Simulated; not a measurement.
## KCl: stiffness from a series of strains

```
CELL_PARAMETERS angstrom
0.00000 3.15610 3.15610
3.15610 0.00000 3.15610
3.15610 3.15610 0.00000
ATOMIC_POSITIONS crystal
K 0.00000 0.00000 0.00000
Cl 0.50000 0.50000 0.50000
```

Atom numbers follow the list: K1, Cl2.

The structure is an experimental refinement, used without relaxation.

All numbers below come from DFT, LDA, all-electron LAPW, scalar-relativistic.

The runs use a Γ-centred 7×7×7 k mesh, Fermi–Dirac smearing of 0.03 eV, basis error target 1 meV/atom, no spin polarisation.

The strain is applied along the Cartesian axes of the cell as listed (the other components stay zero). Fractional coordinates are held (clamped ions).

σ is the change of stress from the unstrained cell, whose pressure is -2.08 GPa (positive in compression); in σ tension is positive, so slopes are stress–strain coefficients at that pressure.

Only quantities that a quadratic follows smoothly over the whole series are listed; rougher ones are left out.

```csv
εzz,σzz (GPa),σxx (GPa)
-0.0300,-1.20,-0.13
-0.0200,-0.73,-0.09
0.0000,0.00,0.00
0.0100,0.28,0.04
0.0200,0.51,0.08
0.0300,0.70,0.12
```

Fit the series and read off the stiffness at zero strain.

Least-squares fits y = p0 + p1 x + p2 x² to the rows give σzz (GPa): p1 = 31.4, p2 = -270; σxx (GPa): p1 = 4.19, p2 = -4.5. So C11 = 31 GPa and C12 = 4 GPa, which gives B = (C11 + 2 C12)/3 = 13 GPa.

One run, at εzz = -0.0100, is withheld. Predict its row.

The fits give -0.34, -0.04; the run gave -0.34, -0.04.

Timing: 7 timed runs behind this (inputs of 2 atoms) took 5.2 to 12 s of wall time each (median 7 s), on one thread of various Arm Neoverse processors. Launch command: `dft run input.yaml --threads 1 --pin off --max-ram 3072MiB --backend cpu --events-out ev --progress --plain --runs-dir out`. The hosts were shared, and the program was a development build.
